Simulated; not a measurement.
GdAg: the change of energy less free atoms and pressure with volume per atom

Periodic Kohn-Sham DFT of a crystal at fixed atoms; pressure and stress are positive in compression; the energy is the free energy less that of spherical unpolarised free atoms; site moments are those in the method's own spheres, positive along +z. The results are calculated, by an electronic-structure code.

Cell of the first row (space group Pm-3m, No. 221):
```
GdAg
1.0
      3.5859     0.0000     0.0000
      0.0000     3.5859     0.0000
      0.0000     0.0000     3.5859
Gd Ag
1 1
Direct
  0.50000 0.50000 0.50000
  0.00000 0.00000 0.00000
```

Settings of every row: method all-electron LAPW; functional PBE; relativity scalar; k mesh 10x10x10; filling fermi-dirac; smearing width 0.03 eV; basis error target 0.5 meV/atom; nucleus gaussian.

Atom:
```
element  start moment (bohr magneton)
     Gd                             7
     Ag                             0
```

Limits: no spin-orbit coupling on heavy atoms; open f shell, the state may not be the lowest; with one magnetic atom in the cell only parallel moments are possible.

```
row  volume per atom (Å³)  energy less free atoms (eV/atom)  pressure (GPa)  cell moment (bohr magneton)
  1                23.055                           -8.6896           5.781                        7.226
  2                24.024                           -8.7148           2.692                        7.163
  3                24.514                                 ?               ?                            ?
  4                25.004                           -8.7233           0.141                        7.119
  5                25.985                           -8.7175          -1.943                        7.097
```

Question: what energy less free atoms and pressure should row 3 give?

Worked fit of energy less free atoms. Take u = (V_r/V)^(2/3) − 1 with V_r = 24.514 Å³ an atom, which is twice the finite (Eulerian) strain; such expansions in the strain, on which the Birch-Murnaghan equation of state is built, carry the rest volume and the bulk modulus. The shown rows have u = 0.04176, 0.01355, -0.01311, -0.03811. Least squares give energy less free atoms = −8.72099 + 0.3111 × u + 10.559 × u² eV/atom; a straight line predicts inner rows, each left out in turn, worse (root mean square 0.011 against 9.1e-05 eV/atom). All shown rows lie on it to the printed digit. The withheld row has u = 0, so the fit gives −8.72099 + 0.3111 × (0) + 10.559 × (0)² = -8.7210 eV/atom.

The calculation gave -8.721 eV/atom. The fit meets it to the printed digit.

Worked fit of pressure. Take u = (V_r/V)^(2/3) − 1 with V_r = 24.514 Å³ an atom, which is twice the finite (Eulerian) strain; such expansions in the strain, on which the Birch-Murnaghan equation of state is built, carry the rest volume and the bulk modulus. The shown rows have u = 0.04176, 0.01355, -0.01311, -0.03811. Least squares give pressure = 1.3517 + 95.787 × u + 245.66 × u² GPa; a straight line predicts inner rows, each left out in turn, worse (root mean square 0.25 against 0.0062 GPa). The rows lie off it by 0.001, -0.003, 0.003, -0.001. The withheld row has u = 0, so the fit gives 1.3517 + 95.787 × (0) + 245.66 × (0)² = 1.352 GPa.

The calculation gave 1.355 GPa. The fit lies 0.003 GPa (0.039 % of the column's range) below it; its largest miss of a shown row is 0.003 GPa.

The other values of row 3: cell moment 7.137 bohr magneton.

Timing: 5 timed runs behind this (inputs of 2 atoms) took 1.7 to 2 min of wall time each (median 1.8 min), on one thread (processor not recorded). The program was a development build.
